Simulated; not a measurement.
# How fast does P move in ZrS₂?

Method: DFT PBE, scalar-relativistic, plane waves, PAW. Settings: 420 eV cutoff, 2×2×2 k-mesh, shifted by half a step, Gaussian smearing of 0.02 eV, no spin polarisation.

Host crystal, relaxed:

```
Zr S
1.0
     3.68521    0.00000    0.00000
    -1.84260    3.19148    0.00000
     0.00000    0.00000    6.75791
Zr S
1 2
Direct
  0.00000 0.00000 0.00000
  0.66667 0.33333 0.78568
  0.33333 0.66667 0.21432
```

In a supercell of 24 host sites, P trades places with a neighbouring S vacancy, moving 3.42 Å. Climbing-image nudged elastic band at fixed cell; the order of the saddle wasn't checked, and the small cell leaves errors of about a tenth of an eV.

A cell with an odd number of electrons and no spin polarisation is a metal by construction and may be lower with spin.

| image | path (Å) | E − E(0) (eV) |
| --- | --- | --- |
| 0 | 0.00 | 0.000 |
| 1 | 1.04 | 0.529 |
| 2 | 2.08 | 1.459 |
| 3 | 3.13 | 0.534 |
| 4 | 4.17 | 0.000 |

Task: What are the barriers forward and back, and what attempt frequency does the shape suggest?

Result: Forward 1.46 eV, back 1.46 eV, the ends being level. For a sinusoidal profile E_b sin²(πx/l), with the P atom alone moving, ν = (1/l)√(E_b/2m) = 4.4×10¹² s⁻¹, within an order of magnitude of the customary 10¹³ s⁻¹; a true prefactor needs the vibrations at the minimum and at the saddle.

Task: With ν = 10¹³ s⁻¹, how often does the exchange happen at 300, 600 and 1000 K once atom and vacancy are neighbours, taking the host as solid throughout? Does that give the diffusivity?

Result: k = ν exp(−E_b/k_BT):
| T (K) | k (1/s) | wait (s) |
| --- | --- | --- |
| 300 | 3.1×10⁻¹² | 3.2×10¹¹ |
| 600 | 5.6 | 0.18 |
| 1000 | 4.4×10⁵ | 2.2×10⁻⁶ |

No. The atom can jump only when a vacancy is beside it, so where vacancies are thermal the activation energy of diffusion adds the vacancy's formation energy less any binding to P; where doping, quenching or off-stoichiometry fixes their number, it doesn't. And repeated exchanges only swap the two back and forth: P gets on when the vacancy moves round it by other jumps, which the correlation factor counts. An error of 0.1 eV in the barrier changes k by a factor of 48 at 300 K and 3.2 at 1000 K.

Cost: 1 run of about 8.2 core-minutes, on Intel Xeon 6975P-C (Granite Rapids) (shared hosts).